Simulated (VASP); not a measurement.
# GeSe (Fm-3m) in VASP: a series of runs, part 2 of 2

VASP 6.6.1. The steps go on from the part before.

### Step 4. Dielectric tensor, PBE

INCAR

```
PREC     = Accurate       # precision mode
ENCUT    = 520            # plane-wave cutoff, eV
EDIFF    = 1E-8           # SCF threshold, eV
ISMEAR   = 0              # smearing method
SIGMA    = 0.01           # smearing width, eV
LREAL    = F              # projectors in reciprocal space
LASPH    = T              # aspherical terms in the spheres
NELM     = 100            # most SCF steps
ALGO     = Normal         # electronic algorithm
ISIF     = 2              # what is computed and relaxed
LWAVE    = F              # write WAVECAR
LCHARG   = F              # write CHGCAR
GGA      = PE             # functional
LEPSILON = T              # dielectric tensor by DFPT
```

KPOINTS

```
Automatic mesh
0
Gamma
  14 14 14
```

POSCAR

```
GeSe
1.0
    0.0000000000      2.8084536552      2.8084536552
    2.8084536552      0.0000000000      2.8084536552
    2.8084536552      2.8084536552      0.0000000000
Se Ge
1 1
Direct
    0.5000000000      0.5000000000      0.5000000000
    0.0000000000      0.0000000000      0.0000000000
```

Potentials or basis: VASP PAW PBE potentials, release 64 (Se, Ge_d).

Run with:

```console
> cat potpaw_PBE.64/Se/POTCAR potpaw_PBE.64/Ge_d/POTCAR > POTCAR
> mpirun -np 1 vasp_std > vasp.out
```

OUTCAR:

```text
PREC = Accurate
   ENCUT = 520
   EDIFF = 1E-8
   ISMEAR = 0
   LREAL = F
   LASPH = T
   NELM = 100
   ISIF = 2
   GGA = PE
   LEPSILON = T

 Found    104 irreducible k-points:

 Following reciprocal coordinates:
            Coordinates               Weight
  0.000000  0.000000  0.000000      1.000000
  0.071429  0.000000  0.000000      8.000000
  0.142857  0.000000  0.000000      8.000000
  0.214286  0.000000  0.000000      8.000000
  0.285714  0.000000  0.000000      8.000000
  0.357143  0.000000  0.000000      8.000000
   k-points           NKPTS =    104   k-points in BZ     NKDIM =    104   number of bands    NBANDS=     14
   number of dos      NEDOS =    301   number of ions     NIONS =      2
   total plane-waves  NPLWV =  27000
   dimension x,y,z NGX =    30 NGY =   30 NGZ =   30
   dimension x,y,z NGXF=    60 NGYF=   60 NGZF=   60
   ions per type =               1   1
   NGX,Y,Z   is equivalent  to a cutoff of  12.56, 12.56, 12.56 a.u.
   NGXF,Y,Z  is equivalent  to a cutoff of  25.11, 25.11, 25.11 a.u.
 SYSTEM =  unknown system
   PREC   = accura    normal or accurate (medium, high low for compatibility)
   ISTART =      0    job   : 0-new  1-cont  2-samecut
   ICHARG =      2    charge: 1-file 2-atom 10-const
   ISPIN  =      1    spin polarized calculation?
   LNONCOLLINEAR =      F non collinear calculations
   LSORBIT =      F    spin-orbit coupling
   LASPH  =      T    aspherical Exc in radial PAW
   ENCUT  =  520.0 eV  38.22 Ry    6.18 a.u.   7.38  7.38  7.38*2*pi/ulx,y,z
   NELM   =    100;   NELMIN=  2; NELMDL= -5     # of ELM steps
   EDIFF  = 0.1E-07   stopping-criterion for ELM
   LREAL  =      F    real-space projection
   EDIFFG = 0.1E-06   stopping-criterion for IOM
   NSW    =      0    number of steps for IOM
   IBRION =     -1    ionic relax: 0-MD 1-quasi-New 2-CG
   NFREE  =      0    steps in history (QN), initial steepest desc. (CG)
   ISIF   =      2    stress and relaxation
   ISYM   =      2    0-nonsym 1-usesym 2-fastsym
   POTIM  = 0.5000    time-step for ionic-motion
   TEBEG  =    0.0;   TEEND  =   0.0 temperature during run
   PSTRESS=    0.0 pullay stress
   NELECT =      20.0000    total number of electrons
   NUPDOWN=      -1.0000    fix difference up-down
   EMIN   =  10.00;   EMAX   =-10.00  energy-range for DOS
   EFERMI =   0.00;   METHOD = LEGACY
   ISMEAR =     0;   SIGMA  =   0.01  broadening in eV -4-tet -1-fermi 0-gaus
   EFERMI_NEDOS =   21; number of points for ismear=-14 and -15
   IALGO  =     38    algorithm
   IMIX   =      4    mixing-type and parameters
     AMIX     =   0.40;   BMIX     =  1.00
     AMIX_MAG =   1.60;   BMIX_MAG =  1.00
  volume/ion in A,a.u.               =      22.15       149.49
  Fermi-wavevector in a.u.,A,eV,Ry     =   1.255859  2.373230 21.458864  1.577182
  Thomas-Fermi vector in A             =   2.389595
   LORBIT       =      0    0 simple, 1 ext, 2 COOP (PROOUT), +10 PAW based schemes
   GGA     = PE    functional components
   LHFCALC =     F    Hartree Fock is set to
   AEXX    =    0.0000 exact exchange contribution
   IVDW    =     0    specifies the selected vdW correction
   LEPSILON=     T    determine dielectric tensor
   LRPA    =     F    only Hartree local field effects (RPA)
 non-spin polarized calculation
 Gauss-broadening in eV      SIGMA  =   0.01
  energy-cutoff  :      520.00
  volume of cell :       44.30
 maximum number of plane-waves:      1243
[... 119 lines left out ...]
  Direction    XX          YY          ZZ          XY          YZ          ZX
  --------------------------------------------------------------------------------------
  -------------------------------------------------------------------------------------
  Total        0.4259557      0.4259557      0.4259557      0.0000000      0.0000000     -0.0000000
  in kB       15.4043449     15.4043449     15.4043449      0.0000000      0.0000000     -0.0000000
  external PRESSURE =      15.4043449 kB  Pullay stress =       0.0000000 kB

 VOLUME and BASIS-vectors are now :
 -----------------------------------------------------------------------------
  energy-cutoff  :      520.00
  volume of cell :       44.30
      direct lattice vectors                 reciprocal lattice vectors
     0.000000000  2.808453655  2.808453655    -0.178033915  0.178033915  0.178033915
     2.808453655  0.000000000  2.808453655     0.178033915 -0.178033915  0.178033915
     2.808453655  2.808453655  0.000000000     0.178033915  0.178033915 -0.178033915

 POSITION                                       TOTAL-FORCE (eV/Angst)
 -----------------------------------------------------------------------------------
      2.80845      2.80845      2.80845         0.000000      0.000000     -0.000000
      0.00000      0.00000      0.00000        -0.000000     -0.000000      0.000000
 -----------------------------------------------------------------------------------
    total drift:                               -0.000000      0.000000      0.000000

  FREE ENERGIE OF THE ION-ELECTRON SYSTEM (eV)
  ---------------------------------------------------
  free  energy   TOTEN  =        -8.4419921797 eV

  energy  without entropy=       -8.4419921797  energy(sigma->0) =       -8.44199218

 HEAD OF MICROSCOPIC STATIC DIELECTRIC TENSOR (INDEPENDENT PARTICLE, excluding Hartree and local field effects)
 ------------------------------------------------------
          74.799312     0.000000     0.000000
          -0.000000    74.799312    -0.000000
           0.000000     0.000000    74.799312
 ------------------------------------------------------

 Free energy of the ion-electron system (eV)
  ---------------------------------------------------
  ---------------------------------------------------
  free energy    TOTEN  =        -9.18747809 eV

  energy without entropy =       -9.18747809

------------------------ aborting loop because EDIFF is reached ----------------------------------------

--------------------------------------- Ionic step        2  -------------------------------------------

------------------------ aborting loop because EDIFF is reached ----------------------------------------

--------------------------------------- Ionic step        3  -------------------------------------------

 Free energy of the ion-electron system (eV)
  ---------------------------------------------------
  ---------------------------------------------------
  free energy    TOTEN  =        -9.18735928 eV

  energy without entropy =       -9.18735928

------------------------ aborting loop because EDIFF is reached ----------------------------------------

 PIEZOELECTRIC TENSOR FIELD DIRECTION 3  (e Angst)
 -----------------------------------------------------------------------------
     0.01961  0.00000 -0.00000           (  0.00000  0.00000  0.00000)
     0.00000  0.01961 -0.00000           (  0.00000  0.00000  0.00000)
     0.00000 -0.00000 -0.02756           (  0.00000  0.00000 -0.00000)

 PIEZOELECTRIC TENSOR FIELD DIRECTION 3  (C/m^2)
 -----------------------------------------------------------------------------
     0.00709  0.00000 -0.00000
     0.00000  0.00709 -0.00000
     0.00000 -0.00000 -0.00997

 MACROSCOPIC STATIC DIELECTRIC TENSOR (including local field effects in DFT)
 ------------------------------------------------------
          73.743217     0.000000    -0.000000
           0.000000    73.743217    -0.000000
           0.000000     0.000000    73.743217
 ------------------------------------------------------

 PIEZOELECTRIC TENSOR (including local field effects)  for field in x, y, z        (e  Angst)
          XX          YY          ZZ          XY          YZ          ZX
  --------------------------------------------------------------------------------
  x     0.00000     0.00000     0.00000     0.00000     0.00000     0.00000
  y     0.00000     0.00000     0.00000     0.00000     0.00000     0.00000
  z     0.00000     0.00000     0.00000     0.00000     0.00000     0.00000

 PIEZOELECTRIC TENSOR (including local field effects)  for field in x, y, z        (C/m^2)
          XX          YY          ZZ          XY          YZ          ZX
  --------------------------------------------------------------------------------
  x     0.00000     0.00000     0.00000     0.00000     0.00000     0.00000
  y     0.00000     0.00000     0.00000     0.00000     0.00000     0.00000
  z     0.00000     0.00000     0.00000     0.00000     0.00000     0.00000

 BORN EFFECTIVE CHARGES (including local field effects) (in |e|, cummulative output)
 ---------------------------------------------------------------------------------
 ion    1
    1    -7.84393     0.00000     0.00000
    2     0.00000    -7.84393     0.00000
    3     0.00000     0.00000    -7.84393
 ion    2
    1     7.84393     0.00000     0.00000
    2     0.00000     7.84393     0.00000
    3     0.00000     0.00000     7.84393
```

It took 9.3 min on 1 thread of Intel Xeon Platinum 8559C (Emerald Rapids), shared host; peak memory 0.48 GiB.

These settings aren't checked as converged: the numbers below hold their error.

What came out:

```
Band gap on the k mesh                  : 0.14 eV, direct
Electronic dielectric tensor (diagonal) : 73.74
Born charges (mean of the diagonal)     : Se -7.84; Ge +7.84 e
```

Caveat: the gap is small at this level, which inflates the dielectric constant.

### Step 5. The reference run

An earlier run on the cell as given: functional PBE; potentials or basis VASP PAW PBE potentials, release 64 (Se, Ge_d); cutoff 520 eV; k mesh 8 × 8 × 8; occupations fermi-dirac, width 0.05 eV; no spin polarisation.

- Pressure: 1.5 GPa
- Band gap on the k mesh: 0.14 eV, direct
